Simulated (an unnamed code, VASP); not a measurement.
## PbF2 (Fluorocronite) in two plane-wave programs

One calculation is typed for both programs; each brings its own data sets. How far apart do they land? The cell is taken from a series of runs on this material, whose earlier steps may have relaxed, scaled, displaced or heated it; both programs get it as it stands.

Program: the unnamed code. Level of theory: plane waves, with VASP 6.6.1 beside it; PBE with D3(BJ). Results are calculated unless marked as measured.

### 1. Set-up

The structure is cubic, space group Fm-3m (No. 225). The conventional cell has a = 5.940 Å, b = 5.940 Å, c = 5.940 Å, α = 90.00°, β = 90.00°, γ = 90.00°. Pb has 8 F at 2.57 Å nearest. Nearest to F lie 4 Pb at 2.57 Å. Farther neighbours and most contacts between anions are not listed.

### 2. The unnamed code: relaxation of cell and atoms, PBE with D3(BJ)

The unnamed code runs on its default PAW (the set named soft_2) files.

The relaxed volume is the usual yardstick between codes: in a stiff, nearly cubic crystal its relative difference is about their pressure difference at one cell divided by the bulk modulus.

input.yaml

```yaml
crystal:
  lattice:
    - [0.0, 2.96985, 2.96985]
    - [2.96985, 0.0, 2.96985]
    - [2.96985, 2.96985, 0.0]
  atoms:
    - { symbol: Pb, position: [0.0, 0.0, 0.0] }
    - { symbol: F, position: [0.25, 0.25, 0.25] }
    - { symbol: F, position: [0.75, 0.75, 0.75] }
kpoints:
  mp_grid: { grid: [6, 6, 6] }
hamiltonian:
  xc: pbe
  dispersion: d3bj
scf:
  occupations: { method: gaussian, width: 0.02 }
output:
  forces: true
  stress: true
  eigenvalues: true
  write_density: true
  write_potential: true
  elf: true
  volumetric_format: npy
relax:
  adjacent_minimum: "off"
  f_tol: 0.005
  max_steps: 60
  cell: { stress_tol: 0.03 }
```

The run is started by

```sh
$ dft run input.yaml --threads 4 --pin off --max-ram 8192MiB --backend cpu --events-out ev --progress --plain --runs-dir out
```

Numbers of over 12 decimals in the logs are rounded to 6 here.

What it wrote:

```text
Engine: dft, aarch64-unknown-linux-gnu
Pseudopotentials: kind: paw
Pseudopotential: Pb, paw, valence charge 14, recommended cutoff 420 eV (normal), Pb.paw
Pseudopotential: F, paw, valence charge 7, recommended cutoff 420 eV (normal), F.paw
Functional definition: PBE
  parameter kappa = 0.804
  parameter beta = 0.066725
  exchange = pbe_x(kappa = kappa, mu = beta*pi^2/3)
  correlation = pbe_c(beta = beta)
Crystal: 3 atoms, lattice volume = 52.388 Å³
Basis set: ecut = 420 eV, 965 PW (Γ), exchange–correlation on 60×60×60 points (8 copies of the dense FFT grid, shifted against one another)
Bands: 18, of which v1, the nominal top of the filled ones, is band 14 counted from 1 (13 counted from 0)
Symmetry: 48 space group operations
Space group: Fm-3m (ITA 225), of the structure as read, at distance tolerance 3.7e-5 Å
k-points: 16 of 216
Non-local potential: Pb, projectors of the file, l = 0: 2, l = 1: 2, l = 2: 2, l = 3: 2
Non-local potential: F, projectors of the file, l = 0: 2, l = 1: 2, l = 2: 1
PAW form: soft (Blöchl's): semilocal exchange-correlation on the pseudo side does not see the compensation charge
PAW one-centre angular grid: Pb, 590 points (default); XC on 64 Gauss nodes
PAW one-centre angular grid: F, 110 points (default); XC on 64 Gauss nodes
Initial density: superposition of atomic densities (neutral atoms: chi_scale 0, normalization atom), corrected by the library's trained network
Initial wavefunctions: pseudopotential atomic-orbital guess
Functional: x = pbe(κ = 0.804, μ = 0.219515), c = pbe(β = 0.066725)
SCF iter   1: F=—  HF=-13525.158572 eV  |F-HF|=—  |Δ(HF+E_count)|=         —  Δρ=4.70e-4  dr2=5.38e-5  ethr=1.77e-3  ⟨swp⟩=6.0  Hψ=1415  notcnv=0
preconditioner: auto → none  [insulator: Δε(μ)=4.438 eV  Ē_g=17.136 eV  σ=0.020 eV  W_gap=1.00  n_scr=14 (ndim 8)  ℏωp=27.1 eV  f_vac=0.132  D(μ)=0.00/eV (n_scr^D=0)  ε∞_Penn≈3.5]
SCF iter   2: F=—  HF=-13525.158431 eV  |F-HF|=—  |Δ(HF+E_count)|=   1.41e-4  Δρ=4.21e-4  dr2=4.07e-5  ethr=1.92e-7  ⟨swp⟩=3.3  Hψ=888  notcnv=0
SCF iter   3: F=—  HF=-13525.158455 eV  |F-HF|=—  |Δ(HF+E_count)|=   2.46e-5  Δρ=1.97e-4  dr2=4.87e-6  ethr=1.45e-7  ⟨swp⟩=2.2  Hψ=410  notcnv=0
SCF iter   4: F=—  HF=-13525.158504 eV  |F-HF|=—  |Δ(HF+E_count)|=   4.93e-5  Δρ=8.93e-5  dr2=2.61e-6  ethr=1.74e-8  ⟨swp⟩=2.0  Hψ=571  notcnv=0
SCF iter   5: F=—  HF=-13525.158505 eV  |F-HF|=—  |Δ(HF+E_count)|=   1.97e-7  Δρ=3.09e-5  dr2=3.71e-7  ethr=9.31e-9  ⟨swp⟩=2.2  Hψ=499  notcnv=0
SCF iter   6: F=-13525.158505 eV  HF=-13525.158505 eV  |F-HF|=1.20e-9  |Δ(HF+E_count)|=   1.59e-7  Δρ=3.27e-6  dr2=2.12e-9  ethr=3.57e-10  ⟨swp⟩=6.0  Hψ=1744  notcnv=0
SCF 1 converged in 6 iterations: F = -13525.158505 eV  dr2 = 2.12e-9
  greatest PAW one-centre occupation: 0.984 electrons in one spin orbital (limit 2), on the Pb atom at site 0 (counted from 0), in its partial waves of l = 2
relax step   1: F+E_penalty+E_count = -13525.15850451 eV  Δ(F+E_penalty+E_count) = +0.000e0 eV  max|allowed force component| = 1.002e-17 eV/Å  Δτ_max = 0.0000 Å  P = +0.827 GPa  Ω = 52.388 Å³  (6 SCF iters, dr2 threshold 1.00e-7 eV, accepted)
[...]
relax step   2: F+E_penalty+E_count = -13525.15587078 eV  Δ(F+E_penalty+E_count) = +2.634e-3 eV  max|allowed force component| = 8.095e-17 eV/Å  Δτ_max = 0.0000 Å  P = -0.698 GPa  Ω = 53.427 Å³  energy of the carried Pulay correction = -2.979e-3 eV  (5 SCF iters, dr2 threshold 3.00e-7 eV, accepted)
[...]
relax step   3: F+E_penalty+E_count = -13525.15830851 eV  Δ(F+E_penalty+E_count) = -2.438e-3 eV  max|allowed force component| = 9.406e-17 eV/Å  Δτ_max = 0.0000 Å  P = -0.010 GPa  Ω = 52.947 Å³  energy of the carried Pulay correction = -1.608e-3 eV  (5 SCF iters, dr2 threshold 3.00e-7 eV, accepted)
[...]
relax step   4: F+E_penalty+E_count = -13525.16016536 eV  Δ(F+E_penalty+E_count) = -1.857e-3 eV  max|allowed force component| = 8.481e-17 eV/Å  Δτ_max = 0.0000 Å  P = +0.063 GPa  Ω = 52.947 Å³  stress off target by 6.27e-2 GPa  SCF on the basis re-selected at this cell (its energy is not comparable with the rows above)  (6 SCF iters)
[...]
relax step   5: F+E_penalty+E_count = -13525.16004987 eV  Δ(F+E_penalty+E_count) = +1.155e-4 eV  max|allowed force component| = 1.064e-16 eV/Å  Δτ_max = 0.0000 Å  P = +0.003 GPa  Ω = 52.990 Å³  energy of the carried Pulay correction = -1.243e-4 eV  (4 SCF iters, dr2 threshold 9.82e-9 eV, accepted)
[...]
relax step   6: F+E_penalty+E_count = -13525.16028019 eV  Δ(F+E_penalty+E_count) = -2.303e-4 eV  max|allowed force component| = 7.556e-17 eV/Å  Δτ_max = 0.0000 Å  P = +0.006 GPa  Ω = 52.990 Å³  stress off target by 6.07e-3 GPa  SCF on the basis re-selected at this cell (its energy is not comparable with the rows above)  (5 SCF iters)
basis re-selected at this cell: Δ(F+E_penalty+E_count) = -2.303e-4 eV, ΔP = +0.003 GPa vs the last step (what re-selecting the basis moved, of the pressure what is left beyond the Pulay correction that the steps carried, after the strain that the cell walked since its last selection, with what the two solves' SCF thresholds leave and, on support functions, any second-order correction that the steps lacked; it is no m [...]
SCF converged after 5 iterations
Free energy (F): -13525.160280 eV
Harris-Foulkes:  -13525.160280 eV  (|F-HF|=9.09e-12)
Internal energy: -13525.160280 eV  (E = F + TS)
E sigma→0 (E₀):  -13525.160280 eV
Fermi energy:    6.960177 eV
--- Per-component energies (eV) ---
  E_band       = -128.489593
  E_kinetic    = 698.018846
  E_local      = -2273.305321  (includes V_loc(G=0)·N_el)
  E_nonlocal   = 496.935874
  E_hartree    = 873.235073
  E_xc         = -381.643820
  E_vxc        = -338.130499  (∫ρ·V_xc dr)
  E_paw        = -10801.681405  (= ΣΔE_a)
  E_vpaw       = -458.482759  (= ΣTr[D̂ρ^β])
  E_aug_tail   = 0.004123  (compensation charges beyond the density's cutoff)
  E_ewald      = -2136.271010
  E_disp       = -0.452641  (pairwise vdW)
  E_smearing   = -0.000000  (= −TS)
  E_closure    = -0.000000  (closes the sum)
  Σ components = -13525.160280   (vs F -13525.160280, Δ=0.00e0)
--- Forces (eV/Å), atoms counted from 1 ---
  atom   1  Pb     0.00000000    -0.00000000     0.00000000
  atom   2  F      0.00000000    -0.00000000    -0.00000000
  atom   3  F      0.00000000     0.00000000     0.00000000
  max |Σ_I F_I| component: 1.85e-17 eV/Å
--- Stress (GPa, compression-positive) ---
        0.006072       0.000000      -0.000000
        0.000000       0.006072       0.000000
       -0.000000       0.000000       0.006072
  P = ⅓ Tr σ = 0.0061 GPa (0.061 kbar)
--- Band table (eV; the first three rows and the last of 16) ---
  k-point 0: bands = [... 10 lower, 2.3907, 2.8825, 2.8825, 2.8825, 11.5170, 11.5170, 11.5170, 15.3584]
  k-point 1: bands = [... 10 lower, 2.3419, 2.8402, 2.8402, 3.4915, 10.7283, 11.7264, 11.7264, 16.7356]
  k-point 2: bands = [... 10 lower, 2.2461, 2.7555, 2.7555, 4.3611, 9.9799, 12.1539, 12.1539, 17.9022]
  k-point 15: bands = [... 10 lower, 2.6993, 3.2421, 3.3423, 4.7242, 9.9985, 11.6252, 12.2836, 14.6102]
--- Relaxed structure (4 steps of the walk, 4 accepted, 2 SCFs on fresh bases) ---
  F+E_penalty+E_count = -13525.16028019 eV   max|allowed force component| = 7.556e-17 eV/Å   (the final SCF, on the basis selected at the relaxed cell)
  cell:  # Å, volume = 52.9901 Å³
    - [0, 2.981181, 2.981181]
    - [2.981181, 0, 2.981181]
    - [2.981181, 2.981181, 0]
  atoms:
    - { symbol: Pb, position: [0, 0, 0] }
    - { symbol: F, position: [0.25, 0.25, 0.25] }
    - { symbol: F, position: [0.75, 0.75, 0.75] }
```

Elapsed: 2.3 s, on 4 threads of Arm Neoverse V1, shared host; peak memory 0.34 GiB.

### 3. VASP: relaxation of cell and atoms, PBE with D3(BJ)

The same cell, functional, mesh and smearing now go to VASP, with its own data sets.

Lines of VASP's logs that name or quote its potential files are left out.

INCAR

```
SYSTEM = PbF2
  PREC = Accurate
  ENCUT = 600
  EDIFF = 1E-6
  ISMEAR = 0
  SIGMA = 0.02
  LREAL = .FALSE.
  LASPH = .TRUE.
  NELM = 80
  ALGO = Normal
  ISIF = 3
  LWAVE = .FALSE.
  LCHARG = .FALSE.
  GGA = PE
  IVDW = 12
  IBRION = 2
  NSW = 80
  EDIFFG = -0.005
```

POSCAR

```
PbF2
1.0
    0.0000000000      2.9698500000      2.9698500000
    2.9698500000      0.0000000000      2.9698500000
    2.9698500000      2.9698500000      0.0000000000
Pb F
1 2
Direct
    0.0000000000      0.0000000000      0.0000000000
    0.2500000000      0.2500000000      0.2500000000
    0.7500000000      0.7500000000      0.7500000000
```

KPOINTS

```
Automatic mesh
0
G
  6 6 6
  0 0 0
```

Potentials, in the order of the species: Pb_d and F (PBE family, release 64).

The run is started by

```sh
$ mpirun -np 1 vasp_std > vasp.out
```

What it wrote:

```text
[banner, memory and clock lines left out]
POSCAR found type information on POSCAR PbF
 POSCAR found :  2 types and       3 ions
 LDA part: xc-table for (Slater+PW92), standard interpolation
 POSCAR, INCAR and KPOINTS ok, starting setup
 FFT: planning ... GRIDC
 FFT: planning ... GRID_SOFT
 FFT: planning ... GRID
 WAVECAR not read
 entering main loop
N       E                     dE             d eps       ncg     rms          rms(c)
DAV:   1     0.327082335873E+03    0.32708E+03   -0.16432E+04   576   0.197E+03
DAV:   2     0.135381648887E+02   -0.31354E+03   -0.30472E+03   658   0.490E+02
DAV:   3    -0.153975698580E+02   -0.28936E+02   -0.28699E+02   678   0.160E+02
DAV:   4    -0.162580306441E+02   -0.86046E+00   -0.85866E+00   656   0.288E+01
DAV:   5    -0.162868803241E+02   -0.28850E-01   -0.28848E-01   618   0.537E+00    0.799E+00
DAV:   6    -0.143526491906E+02    0.19342E+01   -0.10280E+01   740   0.271E+01    0.270E+00
DAV:   7    -0.143472984263E+02    0.53508E-02   -0.45028E-01   584   0.468E+00    0.155E+00
DAV:   8    -0.143438297734E+02    0.34687E-02   -0.10048E-01   582   0.399E+00    0.488E-01
DAV:   9    -0.143414183373E+02    0.24114E-02   -0.19302E-02   652   0.109E+00    0.101E-01
DAV:  10    -0.143425768122E+02   -0.11585E-02   -0.14483E-03   576   0.396E-01    0.254E-02
DAV:  11    -0.143425754724E+02    0.13398E-05   -0.98137E-05   620   0.958E-02    0.969E-03
DAV:  12    -0.143425853117E+02   -0.98393E-05   -0.29620E-05   620   0.556E-02    0.834E-03
DAV:  13    -0.143425841794E+02    0.11323E-05   -0.89508E-06   584   0.341E-02    0.988E-04
DAV:  14    -0.143425842196E+02   -0.40233E-07   -0.48549E-07   332   0.623E-03
   1 F= -.14800180E+02 E0= -.14800180E+02  d E =-.148002E+02
       N       E                     dE             d eps       ncg     rms          rms(c)
DAV:   1    -0.143753419316E+02   -0.32758E-01   -0.73643E-01   728   0.127E+01    0.120E+00
DAV:   2    -0.143499821292E+02    0.25360E-01   -0.11949E-01   606   0.358E+00    0.252E-01
DAV:   3    -0.143477834997E+02    0.21986E-02   -0.64316E-03   734   0.131E+00    0.111E-01
DAV:   4    -0.143474398554E+02    0.34364E-03   -0.19694E-03   674   0.677E-01    0.371E-02
DAV:   5    -0.143474442833E+02   -0.44279E-05   -0.25976E-04   608   0.211E-01    0.224E-02
DAV:   6    -0.143474278874E+02    0.16396E-04   -0.67729E-05   736   0.114E-01    0.448E-03
DAV:   7    -0.143474279605E+02   -0.73177E-07   -0.46047E-06   612   0.200E-02
   2 F= -.14800935E+02 E0= -.14800935E+02  d E =-.755522E-03
       N       E                     dE             d eps       ncg     rms          rms(c)
DAV:   1    -0.143473530690E+02    0.74818E-04   -0.10424E-02   728   0.150E+00    0.144E-01
DAV:   2    -0.143469904109E+02    0.36266E-03   -0.17138E-03   606   0.428E-01    0.302E-02
DAV:   3    -0.143469583735E+02    0.32037E-04   -0.93587E-05   736   0.158E-01    0.133E-02
DAV:   4    -0.143469543951E+02    0.39784E-05   -0.28118E-05   662   0.808E-02    0.449E-03
DAV:   5    -0.143469557285E+02   -0.13334E-05   -0.37988E-06   480   0.254E-02    0.283E-03
DAV:   6    -0.143469555917E+02    0.13677E-06   -0.94987E-07   288   0.153E-02
   3 F= -.14800948E+02 E0= -.14800948E+02  d E =-.768475E-03
[... lines that VASP prints between these steps are left out, but for these:]
 reached required accuracy - stopping structural energy minimisation
```

Parts of OUTCAR (step 3):

```text
 ion  position               nearest neighbor table
   1  0.000  0.000  0.000-   3 2.57   3 2.57   3 2.57   2 2.57   2 2.57   2 2.57   3 2.57   2 2.57

   2  0.250  0.250  0.250-   1 2.57   1 2.57   1 2.57   1 2.57
   3  0.750  0.750  0.750-   1 2.57   1 2.57   1 2.57   1 2.57

----------------------------------------------------------------------------------------

  volume of cell :      52.3882

  direct lattice vectors                    reciprocal lattice vectors
     0.000000000  2.969850000  2.969850000    -0.168358671  0.168358671  0.168358671
     2.969850000  0.000000000  2.969850000     0.168358671 -0.168358671  0.168358671
     2.969850000  2.969850000  0.000000000     0.168358671  0.168358671 -0.168358671

 Following reciprocal coordinates:
            Coordinates               Weight
  0.000000  0.000000  0.000000      1.000000
  0.166667  0.000000  0.000000      8.000000
  0.333333  0.000000  0.000000      8.000000
  0.500000  0.000000  0.000000      4.000000
  0.166667  0.166667  0.000000      6.000000
  0.333333  0.166667  0.000000     24.000000
  0.500000  0.166667  0.000000     24.000000
 -0.333333  0.166667  0.000000     24.000000
 -0.166667  0.166667  0.000000     12.000000
  0.333333  0.333333  0.000000      6.000000
  0.500000  0.333333  0.000000     24.000000
 -0.333333  0.333333  0.000000     12.000000
  0.500000  0.500000  0.000000      3.000000
  0.500000  0.333333  0.166667     24.000000
[...]
17       8.7825      0.00000
     18      13.6728      0.00000

 k-point     6 :       0.3333    0.1667    0.0000
  band No.  band energies     occupation
      1     -19.1141      2.00000
      2     -18.8110      2.00000
      3     -12.6789      2.00000
      4     -12.6765      2.00000
      5     -12.6548      2.00000
      6     -12.6401      2.00000
      7     -12.5780      2.00000
      8      -3.9614      2.00000
      9      -1.2391      2.00000
     10      -1.1869      2.00000
     11      -0.3247      2.00000
     12      -0.2175      2.00000
     13      -0.0105      2.00000
     14       1.1029      2.00000
     15       6.8917      0.00000
     16       8.9410      0.00000
     17       9.1286      0.00000
     18      13.2727      0.00000

 k-point     7 :       0.5000    0.1667    0.0000
  band No.  band energies     occupation
      1     -19.0020      2.00000
      2     -18.9115      2.00000
      3     -12.6808      2.00000
      4     -12.6784      2.00000
      5     -12.6304      2.00000
      6     -12.6227      2.00000
      7     -12.5263      2.00000
      8      -4.2771      2.00000
      9      -1.3879      2.00000
     10      -1.1722      2.00000
     11      -0.6330      2.00000
     12      -0.1094      2.00000
     13      -0.0979      2.00000
     14       1.6407      2.00000
     15       6.9400      0.00000
     16       8.7867      0.00000
     17       9.3956      0.00000
     18      13.0048      0.00000

 k-point     8 :      -0.3333    0.1667    0.0000
  band No.  band energies     occupation
      1     -19.0360      2.00000
      2     -18.8807      2.00000
      3     -12.6784      2.00000
      4     -12.6783      2.00000
      5     -12.6462      2.00000
      6     -12.6158      2.00000
      7     -12.5424      2.00000
      8      -4.1921      2.00000
      9      -1.3196      2.00000
     10      -0.9261      2.00000
     11      -0.8831      2.00000
     12      -0.2724      2.00000
     13       0.0349      2.00000
     14       1.5438      2.00000
     15       7.0472      0.00000
     16       8.6940      0.00000
     17       9.3194      0.00000
     18      13.5114      0.00000

------------------------ aborting loop because EDIFF is reached ----------------------------------------

 Edisp (eV)   -0.45399

 E8    (eV) :    -0.1957

  FORCE on cell =-STRESS in cart. coord.  units (eV):
  Direction    XX          YY          ZZ          XY          YZ          ZX
  --------------------------------------------------------------------------------------
  augment   157.66079   157.66079   157.66079    -0.00005    -0.00005    -0.00005
  -------------------------------------------------------------------------------------
  Total       0.00447     0.00447     0.00447     0.00000     0.00000    -0.00000
  in kB       0.13574     0.13574     0.13574     0.00000     0.00000    -0.00000
  external pressure =        0.14 kB  Pullay stress =        0.00 kB

 VOLUME and BASIS-vectors are now :
 -----------------------------------------------------------------------------
  energy-cutoff  :      600.00
  volume of cell :       52.81
      direct lattice vectors                 reciprocal lattice vectors
     0.000000000  2.977867967  2.977867967    -0.167905362  0.167905362  0.167905362
     2.977867967  0.000000000  2.977867967     0.167905362 -0.167905362  0.167905362
     2.977867967  2.977867967 -0.000000000     0.167905362  0.167905362 -0.167905362

 POSITION                                       TOTAL-FORCE (eV/Angst)
 -----------------------------------------------------------------------------------
      0.00000      0.00000      0.00000         0.000000     -0.000000      0.000000
      1.48893      1.48893      1.48893         0.000000      0.000000      0.000000
      4.46680      4.46680      4.46680        -0.000000     -0.000000     -0.000000
 -----------------------------------------------------------------------------------
    total drift:                                0.000000      0.000000      0.000000

  FREE ENERGIE OF THE ION-ELECTRON SYSTEM (eV)
  ---------------------------------------------------
  free  energy   TOTEN  =       -14.8009483590 eV

  energy  without entropy=      -14.8009483590  energy(sigma->0) =      -14.80094836

 reached required accuracy - stopping structural energy minimisation

[... 8 further parts left out ...]
```

CONTCAR:

```
PbF2
   1.00000000000000
     0.0000000000000000    2.9778679666208179    2.9778679666208179
     2.9778679666208179    0.0000000000000000    2.9778679666208179
     2.9778679666208179    2.9778679666208179   -0.0000000000000000
  Pb              F
     1     2
Direct
     0.0000000000000000    0.0000000000000000    0.0000000000000000
     0.2500000000000000    0.2500000000000000    0.2500000000000000
     0.7500000000000000    0.7500000000000000    0.7500000000000000
```

### 4. Differences

Known differences besides the potentials themselves: the cutoff is 420 eV in the unnamed code and 600 eV in VASP; the unnamed code adds a Pulay correction to the stress that steers its cell, VASP none. Total energies have different zeros and are not compared.

The two programs side by side:

| quantity | unnamed code | VASP | difference |
| --- | --- | --- | --- |
| volume (Å³) | 52.99 | 52.81 | +0.33 % |
| edge a after relaxation, in the typed setting (Å) | 4.216 | 4.211 | +0.11 % |

### 5. What came out

| Item | Value |
| --- | --- |
| difference in volume (relaxation of cell and atoms, PBE with D3(BJ)) | 0.33 % |

What this shows: The difference in volume is 0.33 % (relaxation of cell and atoms, PBE with D3(BJ)), within the 1.2 % picked in this series as the mark of a large difference, as far as the stopping tolerances let one tell. How closely two codes agree says nothing of how well the functional describes the real material.

[Lines on the potential files, build, host, timing and source positions are cut from VASP's logs without a mark.]

[Logs are printed without paths, hosts, clocks, repeated set-up lines and the standing remarks that a program may print on its own settings, such as how far it seeks lower states.]

[Hosts, paths, dates, database ids (printed as entryN), source tags and the programs' standing remarks are cut or masked in the printed files.]

[VASP runs that did not converge can be left out without a line of their own.]
